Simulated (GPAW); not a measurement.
Here is a GPAW 26.7.0 calculation.

run.py

```python
from ase import Atoms
from ase.eos import EquationOfState
from ase.io import Trajectory
from ase.units import GPa
from gpaw import GPAW, PW

atoms = Atoms(['Ge', 'Ge', 'Ge', 'Ge', 'Fe', 'Fe'],
              cell=[[-2.9595565636, 2.9595565636, 2.45140301],
                    [2.9595565636, -2.9595565636, 2.45140301],
                    [2.9595565636, 2.9595565636, -2.45140301]],
              scaled_positions=[[0.84510739, 0.34510739, 0.19021478],
                                [0.65489261, 0.84510739, 0.5],
                                [0.34510739, 0.15489261, 0.5],
                                [0.15489261, 0.65489261, 0.80978522],
                                [0.25, 0.25, 0.0],
                                [0.75, 0.75, 0.0]],
              pbc=True)
atoms.set_initial_magnetic_moments([0.0, 0.0, 0.0, 0.0, 3.0, 3.0])

traj = Trajectory('eos.traj', 'w')
volumes, energies = [], []
for x in [0.94, 0.96, 0.98, 1.0, 1.02, 1.04, 1.06]:
    a = atoms.copy()
    a.set_cell(atoms.cell * x**(1 / 3), scale_atoms=True)
    calc = GPAW(mode=PW(600),
                xc='LDA',
                kpts={'size': (5, 5, 5), 'gamma': True},
                occupations={'name': 'fermi-dirac', 'width': 0.05},
                nbands=33,
                convergence={'density': 1e-05, 'energy': 1e-05},
                maxiter=150,
                txt=f'eos-{x:.2f}.txt')
    a.calc = calc
    energies.append(a.get_potential_energy(force_consistent=True))
    volumes.append(a.get_volume())
    p = -a.get_stress()[:3].mean() / GPa
    calc.write(f'eos-{x:.2f}.gpw')
    traj.write(a)
    print(f'{x:.2f} {volumes[-1]:10.4f} A^3 {energies[-1]:14.6f} eV {p:9.3f} GPa', flush=True)

v0, e0, B = EquationOfState(volumes, energies, eos='birchmurnaghan').fit()
print(f'V0 = {v0:.4f} A^3, E0 = {e0:.6f} eV, B0 = {B / GPa:.2f} GPa')
```

Potentials or basis: the program's PAW data sets (release 1.2.1) made for this functional, pw.

Command:

```console
$ OMP_NUM_THREADS=1 python run.py
```

Task: Estimate the equilibrium volume.

Result: 13.35 Å³/atom (rough: see the caveat).

Task: Estimate the bulk modulus at fixed shape and positions.

Result: 178 GPa (rough).

Energy against volume, from the lowest point:
| volume (Å³/atom) | energy (meV/atom) |
| --- | --- |
| 13.456 | 0.00 |
| 13.742 | 5.51 |
| 14.028 | 16.43 |
| 14.315 | 31.97 |
| 14.601 | 51.48 |
| 14.887 | 74.33 |
| 15.173 | 99.74 |

Caveat: the minimum lies near or beyond the end of the volumes run; the cell was scaled at fixed shape and fractional positions, which overstates the stiffness of a crystal with free parameters, most of all of layers and chains.

The LDA equation of state behind this (6 atoms in its input) took 14 min of wall time on one thread of Arm Neoverse V1. The host was shared with other jobs, which can slow a run.
